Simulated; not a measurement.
MnIr:

```xyz
2
Lattice="2.7259 0.0000 0.0000 0.0000 2.7259 0.0000 0.0000 0.0000 3.6430" Properties=species:S:1:pos:R:3 pbc="T T T"
Ir    0.0000    0.0000    0.0000
Mn    1.3629    1.3629    1.8215
```

Alike in all runs: program unnamed; functional PBE; potentials or basis built-in PAW; cutoff 420 eV (not typed: the program's choice for these potentials); k mesh 8 × 8 × 6; occupations fermi-dirac, width 0.05 eV.

The same cell was started in several ways:

```csv
start,free energy over the lowest (meV/atom),net moment (μB),site or absolute moments (μB),gap
"collinear spin, program default start; fixed moment 0",60.9,0.00,-,-
"collinear spin, ferromagnetic start of up to 5.04 μB; fixed moment 5.8",838.7,5.80,Ir +1.30; Mn +4.04,-
"collinear spin, ferromagnetic start of up to 0.96 μB; fixed moment 1.1",2.2,1.10,Ir -0.21; Mn +1.32,-
"collinear spin, ferromagnetic start of up to 2 μB; fixed moment 2.3",0.0,2.30,Ir -0.12; Mn +2.40,-
"collinear spin, ferromagnetic start of up to 4 μB; fixed moment 4.6",299.7,4.60,Ir +0.73; Mn +3.62,-
"collinear spin, ferromagnetic start of up to 2.96 μB; fixed moment 3.4",47.4,3.40,Ir +0.19; Mn +3.12,-
"collinear spin, ferromagnetic start of up to 8 μB; fixed moment 9.2",6274.2,9.20,Ir +2.94; Mn +4.87,-
"collinear spin, ferromagnetic start of up to 6 μB; fixed moment 6.9",1861.3,6.90,Ir +1.87; Mn +4.32,-
```

All polarised runs hold their moment fixed, so the table maps the energy against it. A still lower state may exist.

Caveats: the total moment is fixed, so each spin has its own Fermi level; the starting moments weren't kept (some runs).

Cost: 8 timed runs behind this (PBE single point; inputs of 2 atoms) took 1.2 to 3.3 s of wall time each (median 2.7 s), on 2 threads of Arm Neoverse V2. Launch command: `dft run input.yaml --threads 2 --pin off --max-ram 5632MiB --backend cpu --events-out ev --progress --plain --runs-dir out`. The hosts were shared, so the times are rough. The program was a development build.
